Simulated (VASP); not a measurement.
Wanted: the native input for a VASP 6.6.1 run.

| Quantity | Value |
| --- | --- |
| Task | relaxation of cell and atoms |
| Functional | PBE |
| Potentials or basis | VASP PAW PBE potentials, release 64 (S, W_sv) |
| Cutoff | 600 eV |
| k mesh | 12 × 12 × 1 |
| Occupations | gaussian, width 0.03 eV |
| Spin | no spin polarisation |
| Further INCAR settings | ALGO = Normal; EDIFF = 1e-07; IBRION = 2; EDIFFG = -0.005; NSW = 90; ISIF = 3 |

The structure of WS2 lies in POSCAR:

```
WS2                                     
1.0
    3.1885241466     -0.0000000000      0.0000000000
   -1.5942620733      2.7613429075      0.0000000000
    0.0000000000      0.0000000000     27.3750000000
  S               W             
     4     2
Direct
     0.3333333300000021    0.6666666699999979    0.3152525578888252
     0.3333333300000021    0.6666666699999979    0.4300149436165202
     0.6666666699999979    0.3333333300000021    0.5699850563834801
     0.6666666699999979    0.3333333300000021    0.6847474421111747
     0.6666666699999979    0.3333333300000021    0.3726236743147481
     0.3333333300000021    0.6666666699999979    0.6273763256852520
```

One way to write it, as run:

INCAR

```
PREC     = Accurate       # precision mode
ENCUT    = 600            # plane-wave cutoff, eV
EDIFF    = 1E-7           # SCF threshold, eV
ISMEAR   = 0              # smearing method
SIGMA    = 0.03           # smearing width, eV
LREAL    = F              # projectors in reciprocal space
LASPH    = T              # aspherical terms in the spheres
NELM     = 80             # most SCF steps
ALGO     = Normal         # electronic algorithm
ISIF     = 3              # what is computed and relaxed
LWAVE    = F              # write WAVECAR
LCHARG   = F              # write CHGCAR
GGA      = PE             # functional
IBRION   = 2              # ionic algorithm
NSW      = 90             # ionic steps
EDIFFG   = -0.005         # ionic threshold
LATTICE_CONSTRAINTS= .TRUE. .TRUE. .FALSE.
KPAR     = 2
```

KPOINTS

```
Automatic mesh
0
Gamma
  12 12 1
```

Potentials or basis: VASP PAW PBE potentials, release 64 (S, W_sv).

Run with:

```bash
$ cat potpaw_PBE.64/S/POTCAR potpaw_PBE.64/W_sv/POTCAR > POTCAR
$ mpirun -np 2 vasp_std > vasp.out
```

It gave:

The relaxed volume is 40.15 Å³/atom. The relaxed cell is a = 3.188 Å, b = 3.188 Å, c = 27.375 Å, α = 90.00°, β = 90.00°, γ = 120.00°. The space group after relaxing (to 0.05 Å) is P-3m1 (No. 164) and the energy gained by relaxing is 0.4 meV/atom. The ionic steps are 53. The band gap on the k mesh is 1.75 eV, indirect (least direct gap 1.81 eV).

Caveat: spin-orbit coupling is left out, which moves the levels of the heavy elements; without dispersion, layers of such crystals drift apart on relaxing, which shifts levels and gaps; volumes and pressures include the vacuum.

Wall time 39 min on 2 MPI ranks on Intel(R) Xeon(R) 6975P-C (Granite Rapids), on a shared host, peak memory 0.53 GiB a rank.
